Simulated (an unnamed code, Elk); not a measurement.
# Along the shortest AlFe bond

```yaml
crystal:
  lattice:
    - [2.84551, 0.00000, 0.00000]
    - [0.00000, 2.84551, 0.00000]
    - [0.00000, 0.00000, 2.84551]
  atoms:
    - { symbol: Al, position: [0.00000, 0.00000, 0.00000] }
    - { symbol: Fe, position: [0.50000, 0.50000, 0.50000] }
```

Atoms are numbered in the order listed.

Structure from Materials Project entry mp-2658 (possibly hypothetical), not relaxed further.

Runs of this kind can end on a higher state of the open shell or of the magnetic order, so this needn't be the ground state of the method.

Theory: Elk 11.2.3 with local patches, DFT, PBE, all-electron APW+lo, Dirac cores, scalar-relativistic bands.

Settings: a Γ-centred 10×10×10 k mesh, Fermi–Dirac smearing of 0.0816 eV, R·Kmax = 8 on the mean sphere radius, lmax = 10, spin-polarised from start moments Fe2 up, ending with a cell moment of 0.70 μB; Elk's stock basis has no local orbital for empty d or f shells, so empty levels can lie too high; the unnamed code's LAPW agrees with Elk's plain run of this crystal in finding no gap and within 0.2 μB a magnetic atom in the moment (where the two part, Elk's levels and gaps are left out).

The line runs from the nucleus of Fe2 to its nearest neighbour, Al1 or a periodic image of it, 2.464 Å away.

Sphere radii: Al 2.05, Fe 2.23 bohr.

The ELF can kink where the line crosses a sphere's surface.

Problem. Where is the density lowest on the line, and how low?

Solution. 0.29 e/Å³, about 1.50 Å from Fe2, where the ELF is 0.25.

The profile (rows next to the minimum left out):

```tsv
x (Å)	density (e/Å³)	ELF	spin density (μB/Å³)
0.084	720	0.71	0.823
0.251	32.5	0.25	1.7
0.418	14.2	0.82	0.786
0.585	4.32	0.68	0.296
0.752	1.39	0.36	0.113
0.919	0.611	0.22	0.0454
1.086	0.389	0.26	0.0181
1.921	1.6	0.37	-0.00107
2.088	8.91	0.84	-0.000436
2.255	42.7	0.76	-0.0245
```

Wall time with 2 atoms in the input: unnamed code, 52 s, on one thread (processor not recorded). The unnamed code was a development build.
